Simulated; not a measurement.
The cell is COD entry 9008816, as deposited and not checked against the literature; nothing was relaxed. The listed cell was then made from it by scaling, straining or moving an atom.

LiHg: DFT, PBEsol, PAW with the program's default frozen-core files, scalar-relativistic. What sets it apart from a plain run of this crystal: zz strain of -2 %.

Command: `dft run input.yaml --threads 1 --pin off --max-ram 3072MiB --backend cpu --events-out ev --progress --plain --runs-dir out` The run took 5.1 s on 1 thread of Intel(R) Xeon(R) Platinum 8488C (Sapphire Rapids), on a shared host, peak memory 0.47 GiB.

```yaml
crystal:
  lattice:
    - [3.287, 0.0, 0.0]
    - [0.0, 3.287, 0.0]
    - [0.0, 0.0, 3.22126]
  atoms:
    - { symbol: Li, position: [0.0, 0.0, 0.0] }
    - { symbol: Hg, position: [0.5, 0.5, 0.5] }
kpoints:
  mp_grid: { grid: [12, 12, 12] }
scf:
  occupations: { method: fermi_dirac, width: 0.05 }
hamiltonian:
  xc: pbesol
  pseudopotentials: { kind: paw }
output:
  forces: true
  stress: true
  eigenvalues: true
  efg: { contact_densities: true }
```

Output (standing set-up lines are left out):

```
Crystal: 2 atoms, lattice volume = 34.804 Å³
Basis set: ecut = 420 eV, 723 PW (Γ), exchange–correlation on 48×48×48 points (8 copies of the dense FFT grid, shifted against one another)
Symmetry: 16 space group operations
Space group: P4/mmm (ITA 123), of the structure as read, at distance tolerance 3.3e-5 Å
k-points: 196 of 1728
SCF iter   1: F=—  HF=-13871.858352 eV  |F-HF|=—  |Δ(HF+E_count)|=         —  Δρ=3.19e-3  dr2=3.32e-3  ethr=1.77e-3  ⟨swp⟩=5.9  Hψ=14683  notcnv=0
preconditioner: auto → none  [metal: Δε(μ)=0.050 eV  Ē_g=12.977 eV  σ=0.050 eV  W_gap=0.23  n_scr=6 (ndim 8)  ℏωp=22.7 eV  f_vac=0.000  D(μ)=0.57/eV (n_scr^D=0)  sad-step TF]
SCF iter   2: F=—  HF=-13871.857287 eV  |F-HF|=—  |Δ(HF+E_count)|=   1.07e-3  Δρ=1.38e-3  dr2=5.78e-4  ethr=1.45e-5  ⟨swp⟩=2.2  Hψ=6233  notcnv=0  defer=2
SCF iter   3: F=—  HF=-13871.856949 eV  |F-HF|=—  |Δ(HF+E_count)|=   3.38e-4  Δρ=2.09e-4  dr2=1.22e-5  ethr=2.51e-6  ⟨swp⟩=2.0  Hψ=4310  notcnv=0  defer=2
SCF iter   4: F=—  HF=-13871.856951 eV  |F-HF|=—  |Δ(HF+E_count)|=   1.49e-6  Δρ=1.12e-4  dr2=4.53e-6  ethr=5.31e-8  ⟨swp⟩=2.0  Hψ=4288  notcnv=0  defer=2
iter 5 did not close the SCF: its close was put off for the readings that it lacked (scf_convergence_deferred on its scf_iter line)
SCF iter   5: F=-13871.856949 eV  HF=-13871.856949 eV  |F-HF|=1.21e-8  |Δ(HF+E_count)|=   1.27e-6  Δρ=1.29e-5  dr2=4.63e-8  ethr=1.97e-8  ⟨swp⟩=2.2  Hψ=4686  notcnv=0  defer=2
SCF iter   6: F=-13871.856949 eV  HF=-13871.856949 eV  |F-HF|=8.68e-10  |Δ(HF+E_count)|=   2.46e-9  Δρ=1.50e-6  dr2=9.99e-10  ethr=2.01e-10  ⟨swp⟩=2.7  Hψ=10971  notcnv=0
SCF 1 converged in 6 iterations: F = -13871.856949 eV  dr2 = 9.99e-10
  greatest PAW one-centre occupation: 1.000 electrons in one spin orbital (limit 2), on the Hg atom at site 1 (counted from 0), in its partial waves of l = 0
SCF converged after 6 iterations
Free energy (F): -13871.856949 eV
Harris-Foulkes:  -13871.856949 eV  (|F-HF|=8.68e-10)
Internal energy: -13871.852279 eV  (E = F + TS)
E sigma→0 (E₀):  -13871.854614 eV
Entropy (-TS):   -0.004671 eV (-2.335 meV/atom)
Fermi energy:    11.405039 eV
--- Per-component energies (eV) ---
  E_band       = -525.636618
  E_kinetic    = 626.692367
  E_local      = -2976.126204  (includes V_loc(G=0)·N_el)
  E_nonlocal   = 41.354802
  E_hartree    = 1256.997653
  E_xc         = -230.606767
  E_vxc        = -276.857229  (∫ρ·V_xc dr)
  E_paw        = -9819.512831  (= ΣΔE_a)
  E_vpaw       = -454.698370  (= ΣTr[D̂ρ^β])
  E_aug_tail   = 0.000856  (compensation charges beyond the density's cutoff)
  E_ewald      = -2770.980806
  E_core_change = 0.328651  (= ΣΔE_core)
  E_smearing   = -0.004671  (= −TS)
  E_closure    = 0.000000  (closes the sum)
  Σ components = -13871.856949   (vs F -13871.856949, Δ=0.00e0)
--- Forces (eV/Å), atoms counted from 1 ---
  atom   1  Li    -0.00000000     0.00000000     0.00000000
  atom   2  Hg     0.00000000    -0.00000000     0.00000000
  max |Σ_I F_I| component: 1.26e-29 eV/Å
--- Stress (GPa, compression-positive) ---
       -0.277876       0.000000       0.000000
        0.000000      -0.277876       0.000000
        0.000000       0.000000      -0.189122
  P = ⅓ Tr σ = -0.2483 GPa (-2.483 kbar)
--- PAW observables at the nuclei: V_zz in 10²¹ V/m², potentials from the cell's mean, atoms counted from 1 ---
  atom   1  Li V_zz =    +0.005905   η = 0.0000   by run symmetry: allowed
            electrostatic potential = -173.695832 V   contact ρ = 93.084148 e/Å³
  atom   2  Hg V_zz =    -0.603434   η = 0.0000   by run symmetry: allowed
            electrostatic potential = -16790.817542 V   contact ρ = 14111880.803627 e/Å³
--- Band table (eV; the first three rows and the last of 196) ---
  k-point 0: bands = ["-104.0023", "-52.3619", "-52.3619", "-52.3603", "-34.2129", "3.0284", "3.3844", "3.4311", "4.6348", "4.6734", "4.6734", "16.4143", "16.4143", "16.9615", "21.6326", "21.8658"]
  k-point 1: bands = ["-104.0023", "-52.3618", "-52.3618", "-52.3615", "-34.2126", "3.1316", "3.4329", "3.4406", "4.6368", "4.6368", "4.6381", "16.2114", "16.5696", "16.5696", "21.6143", "22.1771"]
  k-point 2: bands = ["-104.0022", "-52.3649", "-52.3616", "-52.3616", "-34.2117", "3.2974", "3.4667", "3.7144", "4.5390", "4.5390", "4.6471", "14.6628", "17.0227", "17.0227", "21.5614", "22.2766"]
  k-point 195: bands = ["-104.0015", "-52.3767", "-52.3735", "-52.3735", "-34.2024", "3.5085", "3.5085", "3.5548", "5.1178", "5.1795", "12.6194", "13.7385", "13.8486", "13.8486", "16.5752", "16.7069"]
```
